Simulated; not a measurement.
# Bands of HfPt

```
Hf Pt
1.0
     3.32978    0.00000    0.00000
     0.00000    3.32978    0.00000
     0.00000    0.00000    3.32978
Hf Pt
1 1
Direct
  0.00000 0.00000 0.00000
  0.50000 0.50000 0.50000
```

Atoms are numbered in the order listed.

The cell is the one relaxed in the Materials Project (mp-11455), not relaxed further here; entries there can be hypothetical.

No spin–orbit coupling, which matters for the heavy atoms here.

The calculation used an electronic-structure code, DFT, r2SCAN, all-electron LAPW, scalar-relativistic.

The runs use a Γ-centred 11×11×11 k mesh, Fermi–Dirac smearing of 0.03 eV, basis error target 0.25 meV/atom, no spin polarisation.

Points in fractions of the reciprocal vectors of this cell: Γ (0, 0, 0), X (0, 0.5, 0), M (0.5, 0.5, 0), R (0.5, 0.5, 0.5). The path joins them by straight lines in the order Γ–X–M–Γ–R–X–R–M; legs that retrace an earlier one aren't tabulated. Energies are in eV from the Fermi level.

Q: Is there a gap?

A: none: bands cross the Fermi level, a metal.

Q: List the levels between -8 and 6 eV at the symmetry points.

A: 
Γ: -5.93 (×2), -3.41 (×3), 1.21 (×2), 4.72 (×3)
X: -6.08, -4.99, -4.75, -3.66 (×2), -2.90, -1.36, -1.01, 0.88 (×2), 3.57, 5.37
M: -6.48, -6.29, -4.59 (×2), -1.99, -1.42, -0.12 (×2), 1.90, 4.49 (×2), 5.29
R: -4.71 (×3), -2.53 (×3), -1.93 (×2), 2.26, 5.47 (×2)

Cost: the run behind this (2 atoms in its input) needed 36 s of wall time on one thread (processor not recorded). Launch command: `dft run input.yaml --threads 1 --pin off --max-ram 2048MiB --backend cpu --events-out ev --progress --plain --runs-dir out`. The program was a development build.
